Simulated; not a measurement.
## NbN, one cell by several methods

```
Nb N
1.0
    -0.02194    2.18353    2.18353
     2.18353   -0.02194    2.18353
     2.18353    2.18353   -0.02194
Nb N
1 1
Direct
  0.50000 0.50000 0.50000
  0.00000 0.00000 0.00000
```

Atoms are numbered in the order listed.

The cell is COD entry 1538667, as deposited and not checked against the literature; nothing was relaxed. The listed cell was then made from it by scaling, straining or moving an atom.

Methods: DFT, PBEsol, PAW with the program's default frozen-core files, scalar-relativistic; DFT, PBEsol, all-electron PAW with datasets made for the crystal, scalar-relativistic; DFT, PBEsol, all-electron LAPW, scalar-relativistic.

For PAW: a Γ-centred 14×14×14 k mesh, Fermi–Dirac smearing of 0.08 eV, cutoff 420 eV, no spin polarisation; the PAW files were made with PBE, and the program remakes their frozen cores for this functional. The crystal-made all-electron datasets (AE datasets) take a cutoff of 360 eV at this cell. LAPW targets a basis error of 1 meV/atom. The runs share mesh, smearing and spin set-up. Plane-wave (PAW) pressures include the program's estimate of the Pulay term.

Stress and pressure are positive in compression.

The change that made this cell: equal xy, yz and zx engineering shear strains of -1 %.

```csv
quantity,PAW,AE datasets,LAPW
pressure (GPa),?,-1.90,-1.91
stress yz (GPa),0.79,0.79,0.79
stress xz (GPa),0.79,0.79,0.79
stress xy (GPa),0.79,0.79,0.79
```

**Question.** Give the missing entry: row "pressure (GPa)", column "PAW".

**Answer.** -1.85.

Cost: 3 timed runs behind this (inputs of 2 atoms) took 6.8 to 43 s of wall time each, on one thread of Intel Xeon Platinum 8488C (Sapphire Rapids). Launch command: `dft run input.yaml --threads 1 --pin off --max-ram 3072MiB --backend cpu --events-out ev --progress --plain --runs-dir out`. The hosts were shared with other jobs. The program was a development build.
